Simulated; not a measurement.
The system is HgTe (Coloradoite).

```xyz
2
Lattice="0.0000 3.2145 3.2145 3.2145 0.0000 3.2145 3.2145 3.2145 0.0000" Properties=species:S:1:pos:R:3 pbc="T T T"
Hg    0.0000    0.0000    0.0000
Te    4.8217    4.8217    4.8217
```

```yaml
Program: an electronic-structure code
Task: relaxation of cell and atoms
Functional: BLYP
Potentials_or_basis: built-in PAW
Cutoff: "420 eV (not typed: the program's choice for these potentials)"
k_mesh: 7 × 7 × 7
Occupations: fermi-dirac, width 0.05 eV
Spin: no spin polarisation
```

At the start: volume 33.22 Å³/atom.

How do energy, volume and symmetry change on relaxing?

It ends after 5 steps and the volume is 39.93 Å³/atom (+20.2 %); space group F-43m (No. 216, to 0.05 Å).

The path:
```csv
step,energy change (eV),largest force (eV/Å),volume (Å³)
1,0.0000,0.0000,66.43
2,-0.2580,0.0000,76.63
3,-0.2683,0.0000,78.85
4,-0.2691,0.0000,79.85
5,-0.2714,0.0000,79.85
```

Final structure:
```
Hg Te
1.0
     0.00000    3.41787    3.41787
     3.41787    0.00000    3.41787
     3.41787    3.41787    0.00000
Hg Te
1 1
Direct
  0.00000 0.00000 0.00000
  0.75000 0.75000 0.75000
```

Caveat: the volume moved by over 15 %; the plane-wave basis is chosen anew once the cell has moved, so the energies of steps on either side of that aren't comparable; the volume moved by +20 % from the deposited cell, more than functionals usually miss; the PAW data sets come from PBE, with cores solved anew for the run's functional, which leaves a small shift of forces and pressure.

The BLYP cell relaxation behind this (2 atoms in its input) needed 34 s of wall time on 2 threads of Intel Xeon at 2.5 GHz (Skylake/Cascade Lake), with a peak memory of 0.42 GiB. Command: `dft run input.yaml --threads 2 --pin off --max-ram 5632MiB --backend cpu --events-out ev --progress --plain --runs-dir out`. The host was shared, so the time is rough. The program was a development build.
